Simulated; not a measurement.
# KAg2PS4: a relaxation, part 2 of 3

Aim: relax the cell and atoms of KAg2PS4.

DFT PBEsol, scalar-relativistic, plane waves, PAW. Earlier steps stand in the parts before.

### 3 Relaxing cell and atoms

input.yaml

```yaml
crystal:
  lattice:
    - [-3.32355, 3.32355, 4.08465]
    - [3.32355, -3.32355, 4.08465]
    - [3.32355, 3.32355, -4.08465]
  atoms:
    - { symbol: K, position: [0.5, 0.5, 0.0] }
    - { symbol: Ag, position: [0.75, 0.25, 0.5] }
    - { symbol: Ag, position: [0.25, 0.75, 0.5] }
    - { symbol: P, position: [0.0, 0.0, 0.0] }
    - { symbol: S, position: [0.32111, 0.32111, 0.36262] }
    - { symbol: S, position: [0.67889, 0.04151, 0.0] }
    - { symbol: S, position: [0.95849, 0.95849, 0.63738] }
    - { symbol: S, position: [0.04151, 0.67889, 0.0] }
basis:
  ecutwfc: 420
kpoints:
  mp_grid: { grid: [6, 6, 6] }
hamiltonian:
  xc: pbesol
scf:
  occupations: { method: gaussian, width: 0.02 }
output:
  forces: true
  stress: true
  eigenvalues: true
  write_density: true
  write_potential: true
  elf: true
  volumetric_format: npy
relax:
  adjacent_minimum: "off"
  f_tol: 0.005
  max_steps: 80
  cell: { stress_tol: 0.05 }
```

Started as:

```console
$ dft run input.yaml --threads 4 --pin off --max-ram 9216MiB --backend cpu --events-out ev --progress --plain --runs-dir out
```

Standard output:

```text
Warning: RAYON_NUM_THREADS=4 ignored (pool sized by the plan → 4); use --threads N
Engine: dft, x86_64-unknown-linux-gnu
Pseudopotentials: kind: paw
Pseudopotential: K, paw, valence charge 9, recommended cutoff 420 eV (normal), K.paw
Pseudopotential: Ag, paw, valence charge 19, recommended cutoff 420 eV (normal), Ag.paw
Pseudopotential: P, paw, valence charge 5, recommended cutoff 420 eV (normal), P.paw
Pseudopotential: S, paw, valence charge 6, recommended cutoff 420 eV (normal), S.paw
Functional definition: PBEsol
  exchange = pbesol_x
  correlation = pbesol_c
Crystal: 8 atoms, lattice volume = 180.476 Å³
Basis set: ecut = 420 eV, 3517 PW (Γ), exchange–correlation on 90×90×90 points (8 copies of the dense FFT grid, shifted against one another)
Bands: 46, of which v1, the nominal top of the filled ones, is band 38 counted from 1 (37 counted from 0)
Symmetry: 8 space group operations
Space group: I-42m (ITA 121), of the structure as read, at distance tolerance 5.7e-5 Å
k-points: 30 of 216 (time reversal used)
Non-local potential: K, projectors of the file, l = 0: 3, l = 1: 2, l = 2: 2
Non-local potential: Ag, projectors of the file, l = 0: 3, l = 1: 2, l = 2: 2, l = 3: 1
Non-local potential: P, projectors of the file, l = 0: 2, l = 1: 2, l = 2: 2
Non-local potential: S, projectors of the file, l = 0: 2, l = 1: 2, l = 2: 2
PAW form: soft (Blöchl's): semilocal exchange-correlation on the pseudo side does not see the compensation charge
PAW frozen core: K, regenerated for the run's functional, and the local potential with it (the file was generated under x = pbe(κ = 0.804, μ = 0.2195149727645171), c = pbe(β = 0.06672455060314922))
PAW frozen core: Ag, regenerated for the run's functional, and the local potential with it (the file was generated under x = pbe(κ = 0.804, μ = 0.2195149727645171), c = pbe(β = 0.06672455060314922))
PAW frozen core: P, regenerated for the run's functional, and the local potential with it (the file was generated under x = pbe(κ = 0.804, μ = 0.2195149727645171), c = pbe(β = 0.06672455060314922))
PAW frozen core: S, regenerated for the run's functional, and the local potential with it (the file was generated under x = pbe(κ = 0.804, μ = 0.2195149727645171), c = pbe(β = 0.06672455060314922))
PAW one-centre angular grid: K, 110 points (default); XC on 64 Gauss nodes
PAW one-centre angular grid: Ag, 590 points (default); XC on 64 Gauss nodes
PAW one-centre angular grid: P, 110 points (default); XC on 64 Gauss nodes
PAW one-centre angular grid: S, 110 points (default); XC on 64 Gauss nodes
Initial density: superposition of atomic densities (neutral atoms: chi_scale 0, normalization atom), corrected by the library's trained network
Initial wavefunctions: pseudopotential atomic-orbital guess
Functional: x = pbesol(κ = 0.804, μ = 0.12345679012345678), c = pbesol(β = 0.046)
SCF iter   1: F=—  HF=-20844.007348 eV  |F-HF|=—  |Δ(HF+E_count)|=         —  Δρ=5.13e-3  dr2=5.37e-2  ethr=1.77e-3  ⟨swp⟩=8.1  Hψ=6099  notcnv=0  defer=1
preconditioner: auto → Resta (q_TF=auto, 2.362 Å⁻¹)  ε∞=5.7  [insulator: Δε(μ)=0.942 eV  Ē_g=9.723 eV  σ=0.020 eV  W_gap=1.00  n_scr=42 (ndim 8)  ℏωp=21.1 eV  f_vac=0.007  D(μ)=0.00/eV (n_scr^D=0)  ε∞_Penn≈5.7]
SCF iter   2: F=—  HF=-20843.995287 eV  |F-HF|=—  |Δ(HF+E_count)|=   1.21e-2  Δρ=1.84e-3  dr2=7.33e-3  ethr=7.06e-5  ⟨swp⟩=2.4  Hψ=2813  notcnv=0  defer=59
SCF iter   3: F=—  HF=-20843.994104 eV  |F-HF|=—  |Δ(HF+E_count)|=   1.18e-3  Δρ=7.29e-4  dr2=1.29e-3  ethr=9.64e-6  ⟨swp⟩=2.0  Hψ=1936  notcnv=0  defer=59
SCF iter   4: F=—  HF=-20843.994060 eV  |F-HF|=—  |Δ(HF+E_count)|=   4.42e-5  Δρ=2.15e-4  dr2=9.36e-5  ethr=1.69e-6  ⟨swp⟩=2.2  Hψ=2063  notcnv=0  defer=59
SCF iter   5: F=—  HF=-20843.994231 eV  |F-HF|=—  |Δ(HF+E_count)|=   1.70e-4  Δρ=5.87e-5  dr2=9.90e-6  ethr=1.23e-7  ⟨swp⟩=2.2  Hψ=2360  notcnv=0  defer=59
SCF iter   6: F=—  HF=-20843.994234 eV  |F-HF|=—  |Δ(HF+E_count)|=   3.40e-6  Δρ=2.12e-5  dr2=1.65e-6  ethr=1.30e-8  ⟨swp⟩=2.1  Hψ=2067  notcnv=0  defer=59
SCF iter   7: F=—  HF=-20843.994234 eV  |F-HF|=—  |Δ(HF+E_count)|=   4.53e-8  Δρ=6.07e-6  dr2=1.38e-7  ethr=2.18e-9  ⟨swp⟩=2.5  Hψ=2300  notcnv=0  defer=59
SCF iter   8: F=-20843.994234 eV  HF=-20843.994234 eV  |F-HF|=1.67e-9  |Δ(HF+E_count)|=   8.60e-9  Δρ=1.74e-6  dr2=1.15e-8  ethr=1.32e-10  ⟨swp⟩=15.1  Hψ=9813  notcnv=0
SCF 1 converged in 8 iterations: F = -20843.994234 eV  dr2 = 1.15e-8
relax step   1: F+E_penalty+E_count = -20843.99423404 eV  Δ(F+E_penalty+E_count) = +0.000e0 eV  max|allowed force component| = 2.368e-1 eV/Å  Δτ_max = 0.0000 Å  P = -1.252 GPa  Ω = 180.476 Å³  (8 SCF iters, dr2 threshold 1.00e-7 eV, accepted)
Crystal: 8 atoms, lattice volume = 174.992 Å³
Basis set: ecut = 420 eV, 3445 PW (Γ), exchange–correlation on 90×90×90 points (8 copies of the dense FFT grid, shifted against one another)
Initial density: handed on by an earlier stage of this run
Initial wavefunctions: those handed on with the density
iter 1 solved again at ethr=2.53e-5 eV; its pass at ethr=3.10e-3 eV (dr2=1.92e-2 eV) is discarded
SCF iter   1: F=—  HF=-20844.057044 eV  |F-HF|=—  |Δ(HF+E_count)|=         —  Δρ=3.10e-3  dr2=1.99e-2  ethr=2.53e-5  ⟨swp⟩=3.0  Hψ=7216  notcnv=0
preconditioner: auto → Resta (q_TF=auto, 2.374 Å⁻¹)  ε∞=5.7  [insulator: Δε(μ)=1.027 eV  Ē_g=9.843 eV  σ=0.020 eV  W_gap=1.00  n_scr=42 (ndim 8)  ℏωp=21.4 eV  f_vac=0.001  D(μ)=0.00/eV (n_scr^D=0)  ε∞_Penn≈5.7]
SCF iter   2: F=—  HF=-20844.052348 eV  |F-HF|=—  |Δ(HF+E_count)|=   4.70e-3  Δρ=1.30e-3  dr2=3.39e-3  ethr=2.53e-5  ⟨swp⟩=2.2  Hψ=2165  notcnv=0
SCF iter   3: F=—  HF=-20844.051573 eV  |F-HF|=—  |Δ(HF+E_count)|=   7.76e-4  Δρ=4.95e-4  dr2=7.19e-4  ethr=4.46e-6  ⟨swp⟩=2.5  Hψ=2080  notcnv=0
SCF iter   4: F=—  HF=-20844.051467 eV  |F-HF|=—  |Δ(HF+E_count)|=   1.05e-4  Δρ=1.54e-4  dr2=1.13e-4  ethr=9.46e-7  ⟨swp⟩=2.8  Hψ=2267  notcnv=0
SCF iter   5: F=—  HF=-20844.051436 eV  |F-HF|=—  |Δ(HF+E_count)|=   3.11e-5  Δρ=6.45e-5  dr2=1.11e-5  ethr=1.49e-7  ⟨swp⟩=2.3  Hψ=2147  notcnv=0
SCF iter   6: F=-20844.051436 eV  HF=-20844.051436 eV  |F-HF|=6.89e-8  |Δ(HF+E_count)|=   3.28e-7  Δρ=1.43e-5  dr2=3.71e-7  ethr=1.05e-9  ⟨swp⟩=12.0  Hψ=12028  notcnv=0
SCF 2 converged in 6 iterations: F = -20844.051436 eV  dr2 = 3.71e-7
relax step   2: F+E_penalty+E_count = -20844.05143593 eV  Δ(F+E_penalty+E_count) = -5.720e-2 eV  max|allowed force component| = 2.357e-2 eV/Å  Δτ_max = 0.0307 Å  P = -0.201 GPa  Ω = 174.992 Å³  energy of the carried Pulay correction = +5.806e-4 eV  (6 SCF iters, dr2 threshold 8.00e-7 eV, accepted)
Crystal: 8 atoms, lattice volume = 174.211 Å³
iter 1 solved again at ethr=8.89e-7 eV; its pass at ethr=3.10e-3 eV (dr2=6.76e-4 eV) is discarded
SCF iter   1: F=—  HF=-20844.054260 eV  |F-HF|=—  |Δ(HF+E_count)|=         —  Δρ=6.11e-4  dr2=6.61e-4  ethr=8.89e-7  ⟨swp⟩=2.4  Hψ=6988  notcnv=0
preconditioner: auto → Resta (q_TF=auto, 2.376 Å⁻¹)  ε∞=5.7  [insulator: Δε(μ)=1.081 eV  Ē_g=9.871 eV  σ=0.020 eV  W_gap=1.00  n_scr=42 (ndim 8)  ℏωp=21.4 eV  f_vac=0.001  D(μ)=0.00/eV (n_scr^D=0)  ε∞_Penn≈5.7]
SCF iter   2: F=—  HF=-20844.054121 eV  |F-HF|=—  |Δ(HF+E_count)|=   1.39e-4  Δρ=2.75e-4  dr2=1.22e-4  ethr=8.70e-7  ⟨swp⟩=2.0  Hψ=1793  notcnv=0
SCF iter   3: F=—  HF=-20844.054203 eV  |F-HF|=—  |Δ(HF+E_count)|=   8.16e-5  Δρ=1.03e-4  dr2=2.24e-5  ethr=1.61e-7  ⟨swp⟩=2.3  Hψ=2019  notcnv=0
SCF iter   4: F=—  HF=-20844.054200 eV  |F-HF|=—  |Δ(HF+E_count)|=   2.74e-6  Δρ=2.52e-5  dr2=2.40e-6  ethr=2.95e-8  ⟨swp⟩=2.5  Hψ=2147  notcnv=0
SCF iter   5: F=-20844.054200 eV  HF=-20844.054200 eV  |F-HF|=4.63e-8  |Δ(HF+E_count)|=   2.93e-8  Δρ=1.09e-5  dr2=2.57e-7  ethr=4.14e-10  ⟨swp⟩=9.3  Hψ=10776  notcnv=0
SCF 3 converged in 5 iterations: F = -20844.054200 eV  dr2 = 2.57e-7
relax step   3: F+E_penalty+E_count = -20844.05419981 eV  Δ(F+E_penalty+E_count) = -2.764e-3 eV  max|allowed force component| = 1.762e-2 eV/Å  Δτ_max = 0.0067 Å  P = +0.055 GPa  Ω = 174.211 Å³  energy of the carried Pulay correction = +6.648e-4 eV  (5 SCF iters, dr2 threshold 3.15e-7 eV, accepted)
[... 11 lines left out ...]
relax step   4: F+E_penalty+E_count = -20844.05556215 eV  Δ(F+E_penalty+E_count) = -1.362e-3 eV  max|allowed force component| = 9.610e-3 eV/Å  Δτ_max = 0.0088 Å  P = +0.071 GPa  Ω = 174.474 Å³  energy of the carried Pulay correction = +6.364e-4 eV  (6 SCF iters, dr2 threshold 9.12e-8 eV, accepted)
[... 11 lines left out ...]
relax step   5: F+E_penalty+E_count = -20844.05604731 eV  Δ(F+E_penalty+E_count) = -4.852e-4 eV  max|allowed force component| = 4.101e-3 eV/Å  Δτ_max = 0.0052 Å  P = +0.016 GPa  Ω = 175.128 Å³  energy of the carried Pulay correction = +5.660e-4 eV  (6 SCF iters, dr2 threshold 4.52e-8 eV, accepted)
Initial wavefunctions: pseudopotential atomic-orbital guess (no wavefunctions were taken with the density)
iter 1 solved again at ethr=1.23e-6 eV; its pass at ethr=3.10e-3 eV (dr2=9.32e-4 eV) is discarded
SCF iter   1: F=—  HF=-20844.055364 eV  |F-HF|=—  |Δ(HF+E_count)|=         —  Δρ=4.78e-5  dr2=6.04e-7  ethr=1.23e-6  ⟨swp⟩=3.9  Hψ=10082  notcnv=0
eigensolver tolerance schedule: the retry pair's looser diagonalisation over-reported the residual by 1543.21 of it (diagonalisation noise at 1.57 of the residual, at the tolerance the schedule requests for it); recorded, not acted on — ethr = c·dr2/N_el stays at c = 1.0e-1
preconditioner: auto → Resta (q_TF=auto, 2.374 Å⁻¹)  ε∞=5.7  [insulator: Δε(μ)=1.165 eV  Ē_g=9.876 eV  σ=0.020 eV  W_gap=1.00  n_scr=42 (ndim 8)  ℏωp=21.4 eV  f_vac=0.001  D(μ)=0.00/eV (n_scr^D=0)  ε∞_Penn≈5.7]
SCF iter   2: F=—  HF=-20844.055467 eV  |F-HF|=—  |Δ(HF+E_count)|=   1.03e-4  Δρ=2.39e-5  dr2=1.98e-7  ethr=7.94e-10  ⟨swp⟩=3.2  Hψ=3006  notcnv=0
SCF iter   3: F=—  HF=-20844.055467 eV  |F-HF|=—  |Δ(HF+E_count)|=   2.49e-7  Δρ=7.60e-6  dr2=1.75e-8  ethr=2.61e-10  ⟨swp⟩=2.0  Hψ=1894  notcnv=0
SCF iter   4: F=—  HF=-20844.055467 eV  |F-HF|=—  |Δ(HF+E_count)|=   2.70e-8  Δρ=6.75e-7  dr2=8.21e-10  ethr=2.30e-11  ⟨swp⟩=2.0  Hψ=2516  notcnv=0
SCF iter   5: F=—  HF=-20844.055467 eV  |F-HF|=—  |Δ(HF+E_count)|=  1.75e-10  Δρ=2.15e-7  dr2=1.78e-10  ethr=1.08e-12  ⟨swp⟩=2.3  Hψ=2222  notcnv=0
SCF iter   6: F=-20844.055467 eV  HF=-20844.055467 eV  |F-HF|=7.28e-12  |Δ(HF+E_count)|=  1.46e-11  Δρ=8.83e-8  dr2=1.92e-11  ethr=1.00e-12  ⟨swp⟩=6.9  Hψ=6597  notcnv=0
SCF 6 converged in 6 iterations: F = -20844.055467 eV  dr2 = 1.92e-11
relax step   6: F+E_penalty+E_count = -20844.05546704 eV  Δ(F+E_penalty+E_count) = +5.803e-4 eV  max|allowed force component| = 4.127e-3 eV/Å  Δτ_max = 0.0000 Å  P = +0.016 GPa  Ω = 175.128 Å³  stress off target by 1.69e-2 GPa  SCF on the basis re-selected at this cell (its energy is not comparable with the rows above)  (6 SCF iters)
basis re-selected at this cell: Δ(F+E_penalty+E_count) = +5.803e-4 eV, ΔP = +0.000 GPa vs the last step (what re-selecting the basis moved, of the pressure what is left beyond the Pulay correction that the steps carried, after the strain that the cell walked since its last selection, with what the two solves' SCF thresholds leave and, on support functions, any second-order correction that the steps lacked; it is no measure of the basis error at this ecutwfc). This SCF's stress stands 1.69e-2 GPa from its target on what of the cell is left free (relax.cell.stress_tol is 5.00e-2 GPa) and its largest allowed force component is 4.13e-3 eV/Å (relax.f_tol is 5.00e-3 eV/Å): within both
SCF converged after 6 iterations
Free energy (F): -20844.055467 eV
Harris-Foulkes:  -20844.055467 eV  (|F-HF|=7.28e-12)
Internal energy: -20844.055467 eV  (E = F + TS)
E sigma→0 (E₀):  -20844.055467 eV
Fermi energy:    7.969926 eV
--- Per-component energies (eV) ---
  E_band       = -876.040263
  E_kinetic    = 1811.797958
  E_local      = -8121.245405  (includes V_loc(G=0)·N_el)
  E_nonlocal   = 329.356777
  E_hartree    = 3515.058581
  E_xc         = -946.143960
  E_vxc        = -1042.289728  (∫ρ·V_xc dr)
  E_paw        = -11324.662494  (= ΣΔE_a)
  E_vpaw       = -883.777816  (= ΣTr[D̂ρ^β])
  E_aug_tail   = 0.000594  (compensation charges beyond the density's cutoff)
  E_ewald      = -6109.264775
  E_core_change = 1.047257  (= ΣΔE_core)
  E_smearing   = -0.000000  (= −TS)
  E_closure    = -0.000000  (closes the sum)
  Σ components = -20844.055467   (vs F -20844.055467, Δ=0.00e0)
--- Forces (eV/Å), atoms counted from 1 ---
  atom   1  K     -0.00000000     0.00000000     0.00000000
  atom   2  Ag    -0.00000000     0.00000000     0.00000000
  atom   3  Ag    -0.00000000    -0.00000000     0.00000000
  atom   4  P     -0.00000000    -0.00000000     0.00000000
  atom   5  S      0.00412686     0.00412686     0.00023212
  atom   6  S      0.00412686    -0.00412686    -0.00023212
  atom   7  S     -0.00412686    -0.00412686     0.00023212
  atom   8  S     -0.00412686     0.00412686    -0.00023212
  max |Σ_I F_I| component: 2.43e-17 eV/Å
--- Stress (GPa, compression-positive) ---
        0.016920       0.000000       0.000000
       -0.000000       0.016920      -0.000000
        0.000000      -0.000000       0.014273
  P = ⅓ Tr σ = 0.0160 GPa (0.160 kbar)
--- Band table (eV; the first three rows and the last of 30) ---
  k-point 0: bands = ["-83.7358", "-83.7357", "-47.2767", "-47.2767", "-47.2765", "-47.2765", "-47.2511", "-47.2506", "-22.1040", "-8.6907", "-5.9412", "-5.9412", "-5.7857", "-5.5944", "-5.5254", "-5.5254", "-2.0950", "0.9455", "1.1888", "1.1888", "2.2026", "2.8077", "3.0454", "3.0454", "3.1956", "3.2996", "3.6143", "3.6143", "3.6488", "4.3367", "4.4039", "5.3035", "5.3586", "5.3586", "5.4307", "6.0790", "6.0790", "6.4897", "8.5524", "10.3508", "10.7695", "10.9619", "10.9619", "11.9550", "12.4379", "12.4650"]
  k-point 1: bands = ["-83.7358", "-83.7357", "-47.2767", "-47.2766", "-47.2766", "-47.2765", "-47.2511", "-47.2506", "-22.1039", "-8.6650", "-5.9592", "-5.9543", "-5.7878", "-5.7051", "-5.5349", "-5.4721", "-1.9648", "0.9937", "1.0113", "1.3050", "2.2483", "2.8329", "2.8975", "2.9870", "3.3212", "3.4444", "3.5700", "3.6646", "3.8986", "4.2834", "4.4845", "4.8993", "4.9088", "5.3743", "5.7121", "5.9626", "6.1782", "6.3005", "9.2192", "10.2121", "10.5176", "10.6231", "11.0295", "11.7036", "12.5138", "12.8819"]
  k-point 2: bands = ["-83.7358", "-83.7357", "-47.2767", "-47.2767", "-47.2765", "-47.2765", "-47.2511", "-47.2506", "-22.1038", "-8.6055", "-6.0941", "-5.9819", "-5.9772", "-5.5593", "-5.5522", "-5.4285", "-1.7093", "0.7249", "1.1943", "1.4631", "2.3777", "2.5398", "2.8060", "3.0040", "3.3834", "3.5465", "3.5631", "3.7226", "4.0454", "4.1182", "4.5180", "4.8539", "4.9504", "5.2815", "5.5474", "5.6877", "6.0033", "6.8316", "9.6045", "10.1835", "10.2690", "10.4212", "10.8325", "11.4271", "12.6275", "12.8386"]
  k-point 29: bands = ["-83.7358", "-83.7357", "-47.2767", "-47.2767", "-47.2765", "-47.2765", "-47.2511", "-47.2506", "-22.1036", "-8.5206", "-6.2965", "-6.1409", "-6.1409", "-5.4112", "-5.3870", "-5.3870", "-1.6957", "1.6751", "1.6751", "1.6978", "2.0205", "2.4868", "2.7438", "3.0151", "3.0151", "3.3861", "3.6267", "3.6658", "3.8171", "3.8368", "3.8368", "4.6789", "4.6789", "4.8153", "5.1404", "6.4097", "6.4097", "7.3875", "9.0650", "10.3455", "10.3455", "10.8333", "11.3450", "11.5790", "11.6950", "13.0829"]
--- Relaxed structure (5 steps of the walk, 5 accepted, 1 SCFs on fresh bases) ---
  F+E_penalty+E_count = -20844.05546704 eV   max|allowed force component| = 4.127e-3 eV/Å   (the final SCF, on the basis selected at the relaxed cell)
  cell:  # Å, volume = 175.1282 Å³
    - [-3.2513679001178826, 3.2513679001178826, 4.141559074500965]
    - [3.2513679001178826, -3.2513679001178826, 4.141559074500965]
    - [3.2513679001178826, 3.2513679001178826, -4.141559074500965]
  atoms:
    - { symbol: K, position: [0.5, 0.5, 8.155452546866243e-21] }
    - { symbol: Ag, position: [0.75, 0.25000000000000006, 0.5] }
    - { symbol: Ag, position: [0.25000000000000006, 0.75, 0.5] }
    - { symbol: P, position: [2.0769734278035414e-21, 5.916514125586783e-20, 8.155452546866273e-21] }
    - { symbol: S, position: [0.32534542528821453, 0.32534542528821453, 0.3694715811382786] }
    - { symbol: S, position: [0.6746545747117856, 0.04412615585006413, 0.0] }
    - { symbol: S, position: [0.9558738441499359, 0.9558738441499359, 0.6305284188617214] }
    - { symbol: S, position: [0.04412615585006413, 0.6746545747117856, 0.0] }
```

Wall time 26 s (4 threads of an x86-64 CPU, shared host); peak memory 0.72 GiB.

The steps of the relaxation:

| step | E - E(step 1) (eV/cell) | largest force component (eV/Å) | pressure (GPa) | volume (Å³) |
| --- | --- | --- | --- | --- |
| 1 | 0.0000 | 0.2368 | -1.25 | 180.48 |
| 2 | -0.0572 | 0.0236 | -0.20 | 174.99 |
| 3 | -0.0600 | 0.0176 | 0.06 | 174.21 |
| 4 | -0.0613 | 0.0096 | 0.07 | 174.47 |
| 5 | -0.0618 | 0.0041 | 0.02 | 175.13 |
| 6 | -0.0612 | 0.0041 | 0.02 | 175.13 |

Step 1 is the start. Step 6 repeats the geometry before it on a plane-wave basis chosen anew for that cell, so its energy need not be comparable with the rows above.

Lengths and angles in the start's conventional setting:

|  | before | after | change |
| --- | --- | --- | --- |
| a (Å) | 6.647 | 6.503 | -2.2 % |
| b (Å) | 6.647 | 6.503 | -2.2 % |
| c (Å) | 8.169 | 8.283 | +1.4 % |
| volume (Å³/atom) | 22.56 | 21.89 | -3.0 % |
| shortest distance (Å) | 2.052 | 2.060 | +0.4 % |
| space group (0.01 Å) | I-42m | I-42m | same |

Forces and stress were held to the start's 8 operations: a distortion of lower symmetry was not tested.

Axes a, b and c in the maps are those of this run's conventional cell (a, b, c = 6.503, 6.503, 8.283 Å).

Density in a lattice plane of the grid's cell (edges 6.50 and 8.28 Å, at 0.000 of the third edge), which holds K and Ag and P.

Ten even steps from ' ' (0.02 e/Å³) to '@' (19.97 e/Å³):
```
                                    
                                    
                                    
                --++--              
              ..**@@**..            
                --++--              
                                    
                                    
....                              ..
::..                              ..
....                              ..
                                    
                                    
                --++--              
              ..**@@**..            
                --++--              
                                    
                                    
                                    
                                    
```
Columns run along the first of these edges and rows up along the second, over one cell in 18 and 20 even steps from the bottom left corner. Atoms in the plane (fractional): K at (0.00, 0.50), Ag at (0.50, 0.75), Ag at (0.50, 0.25), P at (0.00, 0.00).

ELF in the same plane.

Ten even steps from ' ' (0.01) to '@' (0.87):
```
..==##++::....          ....::++##==
**####**++==::....::....::==++**####
--==++****==..::======::..==****++==
..::==****--..==**##**==..--****==::
  ..--==--..::++%%@@%%++::..--==--..
      ......::==**##**==::......    
::..        ..::======::..        ..
@@@@++      ......::......    ..++@@
@@@@@@==                      ==@@@@
++%%@@**                      **@@%%
@@@@@@==                      ==@@@@
@@@@++..    ......::......      ++@@
::..        ..::======::..        ..
      ......::==**##**==::......    
  ..--==--..::++%%@@%%++::..--==--..
..::==****--..==**##**==..--****==::
--==++****==..::======::..==****++==
**####**++==::....::....::==++**####
  ==##++::....          ....::++##==
    **==..                  ..==**  
```
Columns run along the first of these edges and rows up along the second, over one cell in 18 and 20 even steps from the bottom left corner. Atoms in the plane (fractional): K at (0.00, 0.50), Ag at (0.50, 0.75), Ag at (0.50, 0.25), P at (0.00, 0.00).

Both are smooth fields of the valence electrons: close to the nuclei they are not physical.

Maxima of ELF outside the ion cores: 0.93 beside S, off the lines to its neighbours, 0.8 Å from S; 0.89 on the P–S line, 0.7 Å from P; 0.89 in the shell around S, 0.8 Å from S.

[end of part 2 of 3]
